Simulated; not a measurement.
**Ba3CaO4: vacancy migration on the Ba sublattice**

Theory: DFT PBE, scalar-relativistic, plane waves, PAW. The runs took a 420 eV cutoff, a Γ-centred 4×4×4 mesh and Gaussian smearing (0.05 eV). No spin polarisation.

The perfect supercell:

```
CELL_PARAMETERS angstrom
-5.43645 5.43645 0.00000
0.00000 5.43645 -5.43645
-5.43645 0.00000 -5.43645
ATOMIC_POSITIONS crystal
Ba 0.75000 0.25000 0.25000
Ba 0.25000 0.75000 0.75000
Ba 0.75000 0.75000 0.25000
Ba 0.25000 0.25000 0.75000
Ba 0.25000 0.75000 0.25000
Ba 0.75000 0.25000 0.75000
Ca 0.75000 0.75000 0.75000
Ca 0.25000 0.25000 0.25000
O 0.00000 0.00000 0.00000
O 0.50000 0.50000 0.50000
O 0.50000 0.00000 0.00000
O 0.00000 0.50000 0.50000
O 0.50000 0.50000 0.00000
O 0.00000 0.00000 0.50000
O 0.50000 0.00000 0.50000
O 0.00000 0.50000 0.00000
```

Atom 1 (Ba) is removed, leaving a vacancy of charge -2 (uniform background), and atom 3 jumps 3.84 Å into it. The vacancy and the half-way point are each relaxed at fixed cell, keeping their symmetry. The supercell is small, and one in 6 of its Ba atoms is missing. It repeats after two jumps, so the jumping atom has a vacancy on both sides, which can shift the barrier from that beside a lone vacancy.

Problem. How high does the half-way point lie?

Solution. 0.33 eV above the relaxed vacancy, with the jumping atom 0.02 Å off the straight line. This is the barrier if that point is a first-order saddle, which wasn't checked.

Cost: 2 runs of about 12 core-minutes in all, on Arm Neoverse V2 (shared hosts).